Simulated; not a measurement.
**Two states of FeBiO3**

```
CELL_PARAMETERS angstrom
3.96286 0.00000 0.00000
0.02767 3.96276 0.00000
0.05533 0.05495 7.92534
ATOMIC_POSITIONS crystal
Fe 0.50000 0.50000 0.25000
Fe 0.50000 0.50000 0.75000
O 0.00000 0.50000 0.25000
O 0.00000 0.50000 0.75000
O 0.50000 0.00000 0.25000
O 0.50000 0.00000 0.75000
O 0.50000 0.50000 0.00000
O 0.50000 0.50000 0.50000
Bi 0.00000 0.00000 0.00000
Bi 0.00000 0.00000 0.50000
```

Method: PBE; PAW, plane waves to 420 eV, 5×5×3 Γ-centred mesh, fermi-dirac occupations (width 0.0373 eV), atoms fixed.

State A: Fe1 up, Fe2 up (collinear spin). State B: Fe1 up, Fe2 down (collinear spin).

Task: Which state is lower, and how do they differ?

Result: State A is lower by 11.4 meV an atom at zero smearing; in free energy at this smearing B lies +11.9 meV an atom from A.

| state | free energy (meV/atom) | largest moment in a small sphere (μB) | net moment (μB/cell) | gap on mesh (eV) | pressure (GPa) | largest force (eV/Å) |
| --- | --- | --- | --- | --- | --- | --- |
| A | 0.0 | 2.84 | 6.76 | metal | -10.4 | 0.00 |
| B | 11.9 | 3.06 | 0.00 | metal | -8.3 | 0.00 |

Origin: a database entry at a rescaled volume. Caveats: semilocal functionals often miss the gap of such magnets; the k mesh is coarse if the cell is a metal; atoms or cell far from equilibrium.

Of two timed runs behind this (inputs of 10 atoms), the shorter took 30 s of wall time and the longer 32 s, on 2 threads (processor not recorded). The program was a development build.
